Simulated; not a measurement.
## Ta2Si: what symmetry allows forces and stress to be

```yaml
crystal:
  lattice:
    - [-2.89305, 2.98815, 2.61404]
    - [2.89305, -2.98815, 2.61404]
    - [2.85278, 2.94789, -2.61404]
  atoms:
    - { symbol: Ta, position: [0.70117, 0.83806, 0.53923] }
    - { symbol: Ta, position: [0.84935, 0.32784, 0.17719] }
    - { symbol: Ta, position: [0.29883, 0.16194, 0.46077] }
    - { symbol: Ta, position: [0.15065, 0.67216, 0.82281] }
    - { symbol: Si, position: [0.23694, 0.23694, 0.00000] }
    - { symbol: Si, position: [0.76306, 0.76306, 0.00000] }
```

Level of theory: DFT PBE, scalar-relativistic, plane waves, PAW.

Cutoff 420 eV; k points 8×8×8 on the computed 6-atom cell (Γ-centred); Gaussian smearing, width 0.10 eV; no spin polarisation.

This distorted cell has space group C2/m, with 4 operations.

Without a calculation: in which directions can each atom feel a force?

A force must be left unchanged by every operation that keeps its atom in place, so it lies in the space that those operations leave fixed. Atoms that the group maps onto each other feel forces of one size.
| atom | site symmetry | operations at the site | equivalent to atom | allowed force (Cartesian) |
| --- | --- | --- | --- | --- |
| Ta1 | m | 2 | 1 | in the plane normal to (0.00, 0.00, 1.00) |
| Ta2 | m | 2 | 2 | in the plane normal to (0.00, 0.00, 1.00) |
| Ta3 | m | 2 | 1 | in the plane normal to (0.00, 0.00, 1.00) |
| Ta4 | m | 2 | 2 | in the plane normal to (0.00, 0.00, 1.00) |
| Si5 | 2 | 2 | 5 | along (0.00, 0.00, 1.00) |
| Si6 | 2 | 2 | 5 | along (0.00, 0.00, 1.00) |

That leaves 5 independent force components of 18. A relaxation in this cell that keeps the symmetry moves the atoms in these directions alone.

And the stress tensor?

It must be invariant under the point group, which leaves 4 independent components: yz, xz vanish.

Do the computed values obey this?

Yes. Forces (eV/Å):
```
Ta1 -1.015 -6.579  0.000
Ta2  2.103 -2.309  0.000
Ta3  1.015  6.579  0.000
Ta4 -2.103  2.309  0.000
Si5  0.000  0.000  4.720
Si6  0.000  0.000 -4.720
```

Stress (GPa, compression positive, xx yy zz yz xz xy): 41.98 41.18 21.90 0.00 0.00 10.01. The program imposes the same operations on density, forces and stress, so this confirms the analysis and is no independent test of the calculation.

Spin–orbit coupling is left out, which can shift energies with elements as heavy as these.

Cost: the PBE single point behind this (6 atoms in its input) needed 25 s of wall time on one thread (processor not recorded). The program was a development build.
